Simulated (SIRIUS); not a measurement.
**BaO: equation of state with PBEsol**

The system is BaO.

```
CELL_PARAMETERS angstrom
0.00000 2.75000 2.75000
2.75000 0.00000 2.75000
2.75000 2.75000 0.00000
ATOMIC_POSITIONS crystal
Ba 0.00000 0.00000 0.00000
O 0.50000 0.50000 0.50000
```

| Quantity | Value |
| --- | --- |
| Program | SIRIUS 7.12.0 |
| Task | equation of state |
| Functional | PBEsol |
| Potentials or basis | PseudoDojo 0.4.1 PBEsol standard (scalar relativistic) |
| Cutoff | 1152 eV |
| Density cutoff | 4606 eV |
| k mesh | 8 × 8 × 8 |
| Occupations | fermi-dirac, width 0.05 eV |
| Spin | no spin polarisation |

```json
{
 "Equilibrium volume": "20.89 Å³/atom",
 "Bulk modulus": "77 GPa",
 "Pressure derivative of the bulk modulus": "4.6"
}
```

Energy against volume, from the lowest point:
| volume (Å³/atom) | energy (meV/atom) |
| --- | --- |
| 19.549 | 23.46 |
| 19.965 | 10.69 |
| 20.381 | 3.06 |
| 20.797 | 0.00 |
| 21.213 | 1.04 |
| 21.629 | 5.74 |
| 22.045 | 13.71 |

All runs of the series together: 7 min on 1 thread of Intel(R) Xeon(R) Platinum 8175M CPU @ 2.50GHz (Skylake/Cascade Lake), with other jobs on the host.

Caveat: this release of the barium file is off. The run has no spin-orbit coupling, so splittings on Ba are missing.
